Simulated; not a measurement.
The geometry is COD entry 1539264, unchecked; take it as a test cell.

An input for WN: DFT, PBE, all-electron LAPW, scalar-relativistic.

```yaml
crystal:
  lattice:
    - [2.8899985204, 0.0, 0.0]
    - [-1.4449992602, 2.5028121356, 0.0]
    - [0.0, 0.0, 2.83]
  atoms:
    - { symbol: W, position: [0.3333333333, 0.6666666667, 0.5] }
    - { symbol: "N", position: [0.0, 0.0, 0.0] }
kpoints:
  mp_grid: { grid: [16, 16, 14] }
  band_path:
    path:
      - [0.0, 0.0, 0.0]
      - [0.5, 0.0, 0.0]
      - [0.3333333333, 0.3333333333, 0.0]
      - [0.0, 0.0, 0.0]
      - [0.0, 0.0, 0.5]
      - [0.5, 0.0, 0.5]
      - [0.3333333333, 0.3333333333, 0.5]
      - [0.0, 0.0, 0.5]
      - [0.5, 0.0, 0.5]
    npoints: 8
scf:
  occupations: { method: fermi_dirac, width: 0.05 }
hamiltonian:
  xc: pbe
  pseudopotentials: { kind: all_electron, lapw: { basis_error: 0.0005 } }
output:
  forces: true
  stress: true
  eigenvalues: true
  fatbands: true
  populations: true
  dos: { projected: true, de: 0.2, e_range: [-14, 8] }
```

Set-up and iterations as logged by the program (the results part is left out, to be predicted):

```
W: projections on atomic orbitals take those of the free atom 1s2 2s2 2p6 3s2 3p6 3d10 4s2 4p6 4d10 4f14 5s2 5p6 5d4 6s2, of charge +0.00 (hamiltonian.pseudopotentials.projection_atoms)
N: projections on atomic orbitals take those of the free atom 1s2 2s2 2p3, of charge +0.00 (hamiltonian.pseudopotentials.projection_atoms)
LAPW: plane waves up to 10.104 Å⁻¹, error target 5.0e-4 eV per atom; small_component_spin mean_spin; N in spheres of 0.932 Å, 7 of its electrons in bands, Dirac shells []; W in spheres of 1.255 Å, 44 of its electrons in bands, Dirac shells []
Engine: dft
Pseudopotentials: kind: all_electron
Pseudopotential: W, LAPW, valence charge 44, Koelling and Harmon's equation, gaussian nucleus
Pseudopotential: N, LAPW, valence charge 7, Koelling and Harmon's equation, gaussian nucleus
Functional definition: PBE
  parameter kappa = 0.804
  parameter beta = 0.06672455060314922
  exchange = pbe_x(kappa = kappa, mu = beta*pi^2/3)
  correlation = pbe_c(beta = beta)
Crystal: 2 atoms, lattice volume = 20.470 Å³
Basis set: ecut = 388.98559182966864 eV, 381 PW (Γ), exchange–correlation at level 2
Bands: 31, of which v1, the nominal top of the filled ones, is band 26 counted from 1 (25 counted from 0)
Symmetry: 12 space group operations
Space group: P-6m2 (ITA 187), of the structure as read, at distance tolerance 2.7e-5 Å
k-points: 240 of 3584 (time reversal used)
Non-local potential: W, projectors of the file, none
Non-local potential: N, projectors of the file, none
Initial density: superposition of atomic densities (chi_scale 0.1, normalization cell, long waves kept (reshape's long-wave potential 0.00 eV rms))
Initial wavefunctions: plane waves of lowest kinetic energy (no species holds an atomic orbital)
Functional: x = pbe(κ = 0.804, μ = 0.2195149727645171), c = pbe(β = 0.06672455060314922)
iter 1 solved again at ethr=5.77e-3 eV; its pass at ethr=1.00e-1 eV (dr2=2.94e0 eV) is discarded
SCF iter   1: F=—  HF=-440693.612357 eV  |F-HF|=—  |Δ(HF+E_count)|=         —  Δρ=1.15e-1  dr2=2.94e0  ethr=5.77e-3  ⟨swp⟩=2.0  Hψ=47387  notcnv=0
iter 2 solved again at ethr=1.23e-4 eV; its pass at ethr=5.76e-3 eV (dr2=6.26e-2 eV) is discarded
SCF iter   2: F=—  HF=-440692.525620 eV  |F-HF|=—  |Δ(HF+E_count)|=    1.09e0  Δρ=2.24e-2  dr2=6.26e-2  ethr=1.23e-4  ⟨swp⟩=2.0  Hψ=38189  notcnv=0
SCF iter   3: F=—  HF=-440692.476198 eV  |F-HF|=—  |Δ(HF+E_count)|=   4.94e-2  Δρ=1.41e-2  dr2=3.01e-2  ethr=1.23e-4  ⟨swp⟩=2.0  Hψ=23520  notcnv=0
SCF iter   4: F=—  HF=-440692.485596 eV  |F-HF|=—  |Δ(HF+E_count)|=         —  Δρ=2.26e-3  dr2=7.46e-4  ethr=5.91e-5  ⟨swp⟩=2.0  Hψ=22599  notcnv=0
the basis was enlarged: its passes take 868.0 KiB over the memory plan, 1 of 1 planned eigensolver slots
SCF iter   5: F=—  HF=-440692.480647 eV  |F-HF|=—  |Δ(HF+E_count)|=   4.95e-3  Δρ=1.02e-3  dr2=1.33e-4  ethr=1.46e-6  ⟨swp⟩=2.0  Hψ=22275  notcnv=0
SCF iter   6: F=—  HF=-440692.480668 eV  |F-HF|=—  |Δ(HF+E_count)|=   2.06e-5  Δρ=3.60e-4  dr2=2.27e-5  ethr=2.61e-7  ⟨swp⟩=2.0  Hψ=22272  notcnv=0
SCF iter   7: F=—  HF=-440692.480665 eV  |F-HF|=—  |Δ(HF+E_count)|=   3.04e-6  Δρ=3.25e-5  dr2=1.15e-7  ethr=4.44e-8  ⟨swp⟩=2.0  Hψ=22272  notcnv=0
SCF iter   8: F=-440692.480665 eV  HF=-440692.480665 eV  |F-HF|=6.93e-9  |Δ(HF+E_count)|=   1.12e-7  Δρ=6.20e-6  dr2=2.82e-9  ethr=2.26e-10  ⟨swp⟩=3.0  Hψ=23033  notcnv=0
```

Spin polarisation is left out, and whether a magnetic state lies lower isn't shown here.

What pressure will this run report?

5.08 GPa (positive in compression).

Is there a band gap?

none: with an odd electron count and no spin polarisation the bands can't all be full, a metal in this set-up (spin order or a larger cell could open a gap).

Time and hardware: the run behind this (2 atoms in its input) took 2.1 min (wall time) on one thread (processor not recorded). The program was a development build.
